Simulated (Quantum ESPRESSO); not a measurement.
## GaAs under changes of volume

One of the cells (19.367 Å³/atom); the others are scaled copies at fixed shape and fractional positions:

```
As Ga
1.0
    -2.47805    2.63170    1.48483
     2.47805   -2.63170    1.48483
     2.47805    2.63170   -1.48483
As Ga
1 1
Direct
  0.95242 0.95242 0.00000
  0.60206 0.10206 0.50000
```

Measurements of this composition are mostly on another form, of space group No. 216.

```yaml
Program: Quantum ESPRESSO 7.5
Functional: r2SCAN
Potentials_or_basis: SG15 PBE 1.2
Cutoff: 1197 eV
Density_cutoff: 4789 eV
k_mesh: 6 × 6 × 6
Occupations: fermi-dirac, width 0.05 eV
Spin: no spin polarisation
```

```tsv
volume (Å³/atom)	energy over the lowest point (meV/atom)	pressure (GPa)
18.205	?	?
18.592	1.32	1.3
18.979	0.00	-0.2
19.367	2.11	-1.6
19.754	7.30	-2.8
20.141	15.26	-3.9
20.529	25.70	-4.8
```

Problem. What does the run at 18.205 Å³/atom give?

Solution. Energy over the lowest point 6.46 meV/atom; pressure 3.0 GPa.

Worked out: A Birch-Murnaghan fit of order 3 (a polynomial in V^(-2/3)) to the other rows has its minimum at 18.93 Å³/atom with B0 = V·E''(V) = 70 GPa and B' = 4.4 at fixed shape and positions, which overstates the stiffness. It gives 6.48 meV/atom at 18.205 Å³/atom, against the run's 6.46, and -dE/dV = 3.0 GPa, against 3.0.

Energies are extrapolated to zero smearing.

Caveats: all runs use coarse meshes; the potentials were made for another functional, which shifts forces and pressure.

Run times: 7 timed runs behind this (r2SCAN single point; inputs of 2 atoms) took 93 s to 1.9 min of wall time each (median 1.8 min), on 2 MPI ranks of AMD EPYC 9R45 (Zen 5). Launch command: `OMP_NUM_THREADS=1 mpirun -n 2 pw.x -nk 2 -in pw.in > pw.out`. The hosts were shared, so the times are rough.
